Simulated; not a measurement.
# NaCaAlSi2O7: Quadrupolar parameters

The cell is a Materials Project structure (computed, not necessarily an observed phase), taken as it stands.

```
CELL_PARAMETERS angstrom
5.44316 -5.45871 0.00000
5.44316 5.45871 0.00000
0.00000 0.00000 5.10816
ATOMIC_POSITIONS crystal
Na 0.34137 0.34137 0.48509
Na 0.65863 0.65863 0.48509
Ca 0.83555 0.16445 0.51266
Ca 0.16445 0.83555 0.51266
Al 0.50000 0.00000 0.99925
Al 0.00000 0.50000 0.99925
Si 0.14172 0.14172 0.04599
Si 0.64281 0.35719 0.95453
Si 0.85828 0.85828 0.04599
Si 0.35719 0.64281 0.95453
O 0.13478 0.13478 0.73252
O 0.65361 0.34638 0.26727
O 0.86522 0.86522 0.73252
O 0.34638 0.65361 0.26727
O 0.50000 0.50000 0.84305
O 0.00000 0.00000 0.18224
O 0.41070 0.82829 0.80894
O 0.91796 0.67505 0.18608
O 0.58930 0.17171 0.80894
O 0.08204 0.32495 0.18608
O 0.32495 0.08204 0.18608
O 0.82829 0.41070 0.80894
O 0.67505 0.91796 0.18608
O 0.17171 0.58930 0.80894
```

Sites (sets of like atoms) are named by element and the number of their first atom in this list.

Method: Kohn–Sham DFT, r2SCAN, plane waves and PAW, scalar-relativistic, 500 eV cutoff, Γ-centred 3×3×4 k-points, Fermi–Dirac smearing 0.02 eV.

V_zz is the principal component of the electric field gradient with the largest magnitude, η = (V_xx − V_yy)/V_zz and C_Q = eQV_zz/h. Directions are in the Cartesian axes of the cell vectors above, for the atom listed; none is given where the gradient is under 0.02 or η is above 0.95.

(1) Give the quadrupolar parameters of the distinct sites.

Results:

(1) 

```tsv
site	first atom	first shell	V_zz (10²¹ V/m²)	η	direction of V_zz (x, y, z)
Na	1	8 O at 2.52–2.85 Å	-0.52	0.19	0.99 0.00 0.10
Ca	3	8 O at 2.35–2.81 Å	-2.85	0.62	0.00 0.99 -0.13
Al	5	4 O at 1.77–1.78 Å	1.74	0.44	0.00 0.00 1.00
Si7	7	4 O at 1.60–1.69 Å	3.58	0.95	–
Si8	8	4 O at 1.60–1.66 Å	-3.13	0.25	0.00 0.01 1.00
O11	11	1 Si at 1.60 Å; also 2 Ca at 2.58 Å, 1 Na at 2.58 Å, 2 Al at 3.30 Å	4.49	0.14	0.16 0.00 0.99
O12	12	1 Si at 1.60 Å; also 1 Ca at 2.35 Å, 2 Na at 2.65 Å, 2 Al at 3.22 Å	4.24	0.15	0.00 -0.10 0.99
O15	15	2 Si at 1.66 Å, angle 140°; also 2 Na at 2.52 Å	7.90	0.23	0.00 1.00 0.00
O16	16	2 Si at 1.69 Å, angle 131°; also 2 Ca at 2.46 Å	6.45	0.50	1.00 0.00 0.00
O17	17	1 Si at 1.66 Å, 1 Al at 1.78 Å, angle 119°; also 1 Ca at 2.43 Å, 1 Na at 2.85 Å	5.43	0.56	0.88 0.41 -0.23
O18	18	1 Si at 1.65 Å, 1 Al at 1.77 Å, angle 121°; also 1 Na at 2.52 Å, 1 Ca at 2.81 Å	5.52	0.48	0.36 0.90 -0.26
```

At O11 and O12 V_zz points along its bond to Si (within 7°) in each case. At O15 and O16 V_zz runs parallel to the line that joins its two neighbours (within 1°) in each case. At O18 V_zz points along the shorter of its two bonds, to Si (within 12°).

At this cell the principal stresses reach 5 GPa in size with r2SCAN, which can matter for small gradients. The largest force is 0.7 eV/Å, so the atoms aren't at the calculated equilibrium and relaxing them would move these values. With these PAW files V_zz is typically within 2 to 3 % of all-electron values, but misses above 10 % occur on Al. Where η is near 1 the sign of V_zz means little.

Hardware: 1 thread of Arm Neoverse V2 (aarch64; 8 cores open to the job, memory cap 2.5 GiB, no GPU), a shared host with a load of 0.5 a core. Wall time 1.9 min, CPU time 1.9 min, peak memory 1.1 GiB.
